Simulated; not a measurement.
**YRh: frozen-core PAW against all-electron methods**

```
Y Rh
1.0
     3.40700    0.00000    0.00000
     0.00000    3.40700    0.00000
     0.00000    0.00000    3.40700
Y Rh
1 1
Direct
  0.50000 0.50000 0.50000
  0.00000 0.00000 0.00000
```

Atoms are numbered in the order listed.

The cell is COD entry 2310893, as deposited and not checked against the literature; nothing was relaxed.

Levels of theory: DFT, r2SCAN, PAW with the program's default frozen-core files, scalar-relativistic; DFT, r2SCAN, all-electron LAPW, scalar-relativistic.

For PAW: a Γ-centred 11×11×11 k mesh, Fermi–Dirac smearing of 0.05 eV, cutoff 500 eV, no spin polarisation; the PAW files were made with PBE, and the program remakes their frozen cores for this functional. LAPW targets a basis error of 1 meV/atom. The runs share mesh, smearing and spin set-up. Plane-wave (PAW) pressures include the program's estimate of the Pulay term.

Stress and pressure are positive in compression.

Levels count from the Fermi level.

PAW results:

```tsv
quantity	PAW
pressure (GPa)	0.95
highest filled level at M (eV)	-0.693
lowest empty level at M (eV)	0.289
highest filled level at R (eV)	-0.644
highest filled level at X (eV)	-1.510
lowest empty level at X (eV)	0.436
```

(1) What does LAPW (all electrons) give for the same quantities?

Results:

(1) 
| quantity | LAPW |
| --- | --- |
| pressure (GPa) | 0.95 |
| highest filled level at M (eV) | -0.692 |
| lowest empty level at M (eV) | 0.290 |
| highest filled level at R (eV) | -0.643 |
| highest filled level at X (eV) | -1.509 |
| lowest empty level at X (eV) | 0.436 |

Run times: of two timed runs behind this (inputs of 2 atoms), the shorter took 13 s of wall time and the longer 31 s, on one thread of Arm Neoverse V1. Launch command: `dft run input.yaml --threads 1 --pin off --max-ram 2048MiB --backend cpu --events-out ev --progress --plain --runs-dir out`. The hosts were shared with other jobs. The program was a development build.
